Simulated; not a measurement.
## SnAu: computed properties

The calculation used an electronic-structure code, DFT PBEsol, scalar-relativistic, plane waves, PAW.

Settings: cutoff 420 eV, Γ-centred mesh 12×12×8 on the computed 4-atom cell, Gaussian smearing of 0.10 eV; no spin polarisation.

The structure is relaxed at this level of theory with its symmetry kept. Whether it is the stable form of this composition wasn't checked.

```xyz
4
Lattice="4.3351 0.0000 0.0000 -2.1676 3.7543 0.0000 0.0000 0.0000 5.5529" Properties=species:S:1:pos:R:3 pbc="T T T"
Sn    0.0000    2.5029    1.3882
Sn    2.1676    1.2514    4.1647
Au    0.0000    0.0000    0.0000
Au    0.0000    0.0000    2.7764
```

| Property | Result |
| --- | --- |
| Space group | P6_3/mmc (No. 194) |
| Volume per atom | 22.59 Å³ |
| Formation energy from the elements' standard states (uncorrected) | -0.195 eV/atom |
| Kohn–Sham band gap | none (metal) |
| Density of states at the Fermi level | 1.35 states/eV per cell |
| Löwdin character within 0.5 eV of the Fermi level | Sn 5p 61 %, Sn 5s 14 %, Au 5d 14 %, unprojected 6 % |
| Bulk modulus | 88 GPa |
| Its pressure derivative | 5.2 |
| Bader charges (e) | Sn (2 in the cell) 0.68, Au (2 in the cell) -0.68 |

Spin-orbit coupling is left out, which matters for the bands of heavy elements.

Time and hardware: 11 of the runs behind this took 0.79 to 73 s of wall time each (median 24 s), on 1 to 4 threads of various AMD EPYC and Intel Xeon processors (where recorded). Some hosts were shared with other jobs. The program was a development build.
